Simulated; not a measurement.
Na3PS4 — ²³Na nuclear quadrupole resonance

Cell: a computed structure from the Materials Project (it need not be an observed phase), atoms as given.

Space group P-42_1c (No. 114); a = 6.9237, c = 7.0771 Å.

```csv
site,Wyckoff,site symmetry,x,y,z
Na1,4d,2..,0.0000,0.5000,0.4197
Na5,2a,-4..,0.0000,0.0000,0.0000
P,2b,-4..,0.0000,0.0000,0.5000
S,8e,1,0.3098,0.3485,0.1659
```

One atom of each set is listed.

All values are calculated (DFT, PBE, plane waves and PAW, scalar-relativistic, 420 eV cutoff, Γ-centred 4×4×4 k-points, Fermi–Dirac smearing 0.02 eV), not measured.

²³Na: I = 3/2, Q = 104.0 mb (year-2017 value). Static lattice, zero field.

(1) Predict the zero-field ²³Na lines of each site.

Answers

(1) For I = 3/2 there is one line, ν = (|C_Q|/2)(1 + η²/3)^½.

```tsv
site	atoms	V_zz (10²¹ V/m²)	C_Q (MHz)	η	line frequencies (MHz)
Na1	4	-0.91	-2.29	0.17	1.15
Na5	2	-0.98	-2.45	0.00	1.23
```

An axis of threefold or higher order runs through Na5, so V_zz lies along it and η is zero.

The largest force is 0.3 eV/Å, so the atoms aren't at the calculated equilibrium and relaxing them would move these values.

Time and hardware: the run behind this (16 atoms in its input) took 27 s (wall time) on one thread of Intel Xeon 6975P-C (Granite Rapids). The command was `dft run input.yaml --threads 1 --pin off --max-ram 2560MiB --backend cpu --events-out ev --progress --plain --runs-dir out`. The host was shared, so the time is rough. The program was a development build.
